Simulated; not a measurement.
**CdTe: one input, then a changed one**

Structure from Materials Project entry mp-2388 (possibly hypothetical), not relaxed further. The listed cell was then made from it by scaling, straining or moving an atom.

First run: DFT, r2SCAN, all-electron LAPW, scalar-relativistic.

Command: `dft run input.yaml --threads 1 --pin off --max-ram 2048MiB --backend cpu --events-out ev --progress --plain --runs-dir out` The run took 29 s on 1 thread of Arm Neoverse V2, with other jobs on the host, peak memory 0.59 GiB.

```yaml
crystal:
  lattice:
    - [0.0, 3.03635081, 3.12789528]
    - [3.03635081, 0.0, 3.12789528]
    - [3.03635081, 3.03635081, 0.0]
  atoms:
    - { symbol: Cd, position: [0.0, 0.0, 0.0] }
    - { symbol: Te, position: [0.5, 0.5, 0.5] }
kpoints:
  mp_grid: { grid: [10, 10, 10] }
scf:
  occupations: { method: fermi_dirac, width: 0.03 }
hamiltonian:
  xc: r2scan
  pseudopotentials: { kind: all_electron, lapw: { basis_error: 0.001 } }
output:
  forces: true
  stress: true
  eigenvalues: true
```

Result: converged; pressure -1.16 GPa; no gap on the k mesh; 10 SCF iterations.

Spin–orbit coupling is left out, though it moves levels of the heavy atoms by tenths of an eV or more.

A second input differs as follows:

```diff
@@ -11,6 +11,7 @@
 scf:
   occupations: { method: fermi_dirac, width: 0.03 }
+  max_iter: 75
 hamiltonian:
-  xc: r2scan
+  xc: PBE-sol
   pseudopotentials: { kind: all_electron, lapw: { basis_error: 0.001 } }
 output:
```

Question: What is wrong with it, and what does the program do?

Answer: The fault is an unknown functional. The run refused before any iteration. The log ends:
```
Error: YAML parse error: error: line 15 column 7: hamiltonian.xc: unknown variant `PBE-sol`, expected one of `lda`, `lda-pw`, `pw92`, `pbe`, `pbesol`, `rpbe`, `revpbe`, `blyp`, `pbe0`, `revpbe0`, `b3lyp`, `b3lyp5`, `hse06`, `wpbeh`, `hiss`, `lc_wpbe`, `cam_b3lyp`, `hf`, `r2scan`, `r2scanh`, `r2scan0`, `r2scan50`
  --> <input>:15:7
   |
13 |   max_iter: 75
14 | hamiltonian:
15 |   xc: PBE-sol
   |       ^ hamiltonian.xc: unknown variant `PBE-sol`, expected one of `lda`, `lda-pw`, `pw92`, `pbe`, `pbesol`, `rpbe`, `revpbe`, `blyp`, `pbe0`, `revpbe0`, `b3lyp`, `b3lyp5`, `hse06`, `wpbeh`, `hiss`, `lc_wpbe`, `cam_b3lyp`, `hf`, `r2scan`, `r2scanh`, `r2scan0`, `r2scan50`
16 |   pseudopotentials: { kind: all_electron, lapw: { basis_error: 0.001 } …
17 | output:
   |
```
